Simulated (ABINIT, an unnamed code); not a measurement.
Given: the input of a run of the unnamed code on B2W.

The input input.yaml:

```yaml
crystal:
  lattice:
    - [3.02, 0.0, 0.0]
    - [-1.51, 2.6153967194, 0.0]
    - [0.0, 0.0, 3.05]
  atoms:
    - { symbol: W, position: [0.0, 0.0, 0.0] }
    - { symbol: B, position: [0.6666666667, 0.3333333333, 0.5] }
    - { symbol: B, position: [0.3333333333, 0.6666666667, 0.5] }
kpoints:
  mp_grid: { grid: [10, 10, 9] }
scf:
  occupations: { method: fermi_dirac, width: 0.05 }
hamiltonian:
  xc: pbesol
  pseudopotentials: { kind: all_electron, lapw: { basis_error: 0.001 } }
output:
  forces: true
  stress: true
  eigenvalues: true
  populations: true
```

Potentials or basis: all-electron LAPW, scalar-relativistic.

Launch:

```sh
$ dft run input.yaml --threads 2 --pin off --max-ram 8192MiB --backend cpu --events-out ev --progress --plain --runs-dir out
```

Question: Set up the same calculation for ABINIT 10.8.3 (patched build). Potentials or basis there: PseudoDojo NC SR PBEsol v0.4.1 standard, cutoff 1034 eV.

Answer: As run (cutoffs and basis follow the program's own potentials, and thresholds, step limits or extra output files can differ):

File run.abi:

```
pp_dirpath "./"
pseudos "W.upf, B.upf"

acell 3*1.0 Angstrom
rprim
     3.0200000000     0.0000000000     0.0000000000
    -1.5100000000     2.6153967194     0.0000000000
     0.0000000000     0.0000000000     3.0500000000
ntypat 2
znucl 74 5
natom 3
typat 1 2 2
xred
     0.0000000000     0.0000000000     0.0000000000
     0.6666666667     0.3333333333     0.5000000000
     0.3333333333     0.6666666667     0.5000000000

ecut 1034.032677 eV

kptopt 1
ngkpt 10 10 9
nshiftk 1
shiftk 0.0 0.0 0.0

ixc -116133

nband 14
occopt 3
tsmear 0.05 eV

nstep 100
tolvrs 1.0e-10

iomode 3
prtwf 0
prtden 0
prteig 0
prtebands 0
```

Potentials or basis: PseudoDojo NC SR PBEsol v0.4.1 standard.

Command:

```console
$ abinit run.abi > log 2>&1
```

Both were run:

|  | unnamed code | ABINIT |
| --- | --- | --- |
| Pressure | 29.6 GPa | 30.5 GPa |

Where the unnamed code's input types no cutoff or centring, it takes its own default and a Γ-centred mesh.

The cell lies far from this level's equilibrium.

Pressure is positive in compression.

Wall times with 3 atoms in the input: PBEsol single point in the unnamed code, 21 s on 2 threads of Arm Neoverse V1. Each time covers all that its run computed. The hosts were shared with other jobs. The unnamed code was a development build.
